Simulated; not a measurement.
Ta across functionals

```yaml
crystal:
  lattice:
    - [0.00000, 2.11000, 2.11000]
    - [2.11000, 0.00000, 2.11000]
    - [2.11000, 2.11000, 0.00000]
  atoms:
    - { symbol: Ta, position: [0.00000, 0.00000, 0.00000] }
```

The cell is COD entry 1534932, as deposited and not checked against the literature; nothing was relaxed.

No spin–orbit coupling, which matters for the heavy atoms here.

One fixed cell is solved with several functionals by full-potential LAPW, scalar-relativistically. A positive pressure means that the functional wants a larger cell.

Numerical set-up: a Γ-centred 15×15×15 k mesh, Fermi–Dirac smearing of 0.08 eV, basis error target 0.5 meV/atom, no spin polarisation.

```
setting  P (GPa)  lowest level at Γ above −25 eV, from the valence-band top or, without a gap, the Fermi level (eV)
    PBE     0.57                                                                                             -19.37
    LDA   -10.67                                                                                             -19.38
 PBEsol    -5.83                                                                                             -19.34
 r²SCAN    -1.53                                                                                             -19.77
```

Timing: 4 timed runs behind this needed 11 to 18 s of wall time each, on one thread (processor not recorded). The program was a development build.
